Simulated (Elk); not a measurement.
**Band structure of Sc**

```
Sc
1.0
    -1.91721    1.91721    1.71760
     1.91721   -1.91721    1.71760
     1.91721    1.91721   -1.71760
Sc
1
Direct
  0.00000 0.00000 0.00000
```

Structure from Materials Project entry mp-1056366 (possibly hypothetical), not relaxed further.

Spin polarisation is left out, and whether a magnetic state lies lower isn't shown here.

Computed with DFT, PBE, all-electron APW+lo, Dirac cores, scalar-relativistic bands with second-variational spin-orbit coupling (Elk 11.2.3 with local patches).

Numerical set-up: a Γ-centred 11×11×11 k mesh, Fermi–Dirac smearing of 0.0816 eV, R·Kmax = 8 on the mean sphere radius, lmax = 10, no spin polarisation; no run of a second program bears this one out, and levels, gaps and moments can depend on Elk's basis and start; second-variational spin–orbit splittings of p shells run somewhat low.

Points in fractions of the reciprocal vectors of this cell: Γ (0, 0, 0), X (0, 0, 0.5), M (-0.5, 0.5, 0.5), Z (0.451, 0.451, -0.451), Z0 (-0.451, 0.549, 0.451), P (0.25, 0.25, 0.25). The path joins them by straight lines in the order Γ–X–M–Γ–Z–Z0–M–X–P; legs that retrace an earlier one aren't tabulated. Energies are in eV from the Fermi level.

(1) List the levels at Z0 between -20 and 10 eV.

(2) List the levels at M between -20 and 10 eV.

(3) List the levels at Γ between -20 and 10 eV.

(4) What is the band gap?

## Answers

(1) -1.18 (×2), -0.98 (×2), 3.25 (×2), 3.27 (×2), 3.80 (×2), 5.83 (×2), 5.89 (×2), 7.16 (×2).

(2) -1.27 (×2), -1.04 (×2), 3.74 (×2), 3.76 (×2), 3.88 (×2), 5.18 (×2), 5.25 (×2), 7.81 (×2).

(3) -5.18 (×2), 1.03 (×2), 1.72 (×2), 1.73 (×2), 2.36 (×2), 3.14 (×2).

(4) none: bands cross the Fermi level, a metal.

The Elk run behind this took 66 s on one thread (processor not recorded).
